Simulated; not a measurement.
Input and command of a calculation (plane waves; scalar-relativistic PAW potentials unless the input names others):

```yaml
crystal:
  lattice:
    - [2.9164117219, 0.0, 0.0]
    - [-1.4582058609, 2.525686639, 0.0]
    - [0.0, 0.0, 3.90110873]
  atoms:
    - { symbol: W, position: [0.6666666667, 0.3333333333, 0.5] }
    - { symbol: "N", position: [1.0, 0.0, 0.81824904] }
    - { symbol: "N", position: [1.0, 0.0, 0.18175096] }
basis:
  ecutwfc: "520 ev"
kpoints:
  mp_grid: { grid: [12, 12, 8] }
hamiltonian:
  xc: pbe
scf:
  occupations: { method: gaussian, width: 0.05 }
  max_iter: 100
output:
  forces: true
  eigenvalues: true
  stress: true
```

```bash
dft run input.yaml --threads 1 --pin off --max-ram 2560MiB --backend cpu --events-out ev --progress --plain --runs-dir out
```

What will the program do with this input?

The program refuses it, because of a cutoff in the wrong unit (basis.ecutwfc: 420 → "520 ev"). With the sound run's settings it is accepted.

Abridged log:
```
Error: YAML parse error: error: line 11 column 12: unknown unit factor `ev` — a unit is read by its exact case: `eV` is a unit here, `ev` is not
  --> <input>:11:12
   |
 9 |     - { symbol: "N", position: [1.0, 0.0, 0.18175096] }
10 | basis:
11 |   ecutwfc: "520 ev"
   |            ^ unknown unit factor `ev` — a unit is read by its exact case: `eV` is a unit here, `ev` is not
12 | kpoints:
13 |   mp_grid: { grid: [12, 12, 8] }
   |
```